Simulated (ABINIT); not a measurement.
The system is CuNiAu.

```
CELL_PARAMETERS angstrom
2.74582 0.00000 0.00000
-1.37291 2.37795 0.00000
0.00000 0.00000 6.34098
ATOMIC_POSITIONS crystal
Au 0.33333 0.66667 0.99786
Cu 0.00000 0.00000 0.35092
Ni 0.66667 0.33333 0.65122
```

The cell comes from a database or a generator and needn't be the stable form of this composition.

Base run:

```yaml
Program: ABINIT 10.8.3 (patched build)
Functional: PBEsol
Potentials_or_basis: JTH PAW PBE v2.0
Cutoff: 1116 eV
k_mesh: 11 × 11 × 4
Occupations: fermi-dirac, width 0.05 eV
Spin: collinear spin, ferromagnetic start
Starting_moments: "[0.0, 0.6, 1.0] μB"
```

Its results: band gap on the k mesh none (metal or under the smearing width); pressure -6.6 GPa; net moment 0.00 μB per cell; largest force 0.031 eV/Å.

Question: The run is repeated on the same cell with these changes: k mesh from 11 × 11 × 4 to 7 × 7 × 2. What comes out?

Answer: Band gap on the k mesh none (metal or under the smearing width); pressure -6.1 GPa; net moment 0.52 μB per cell; site moments Au +0.00; Cu +0.01; Ni +0.53 μB; largest force 0.065 eV/Å.

Caveats: some runs use coarse meshes; small starting moments can end in a higher magnetic state in this program; the PAW data sets were made with another functional, which shifts forces and pressure a little.

Not every run made on this cell is shown here.

Wall-clock times with 3 atoms in the input: PBEsol single point, 18 min on one thread of AMD EPYC 7R43 (Zen 3); PBEsol band structure, 21 min on one thread of Arm Neoverse V2. Launch command: `abinit run.abi > log 2>&1`. Each time covers all that its run computed. The hosts were shared with other jobs, which can slow a run.
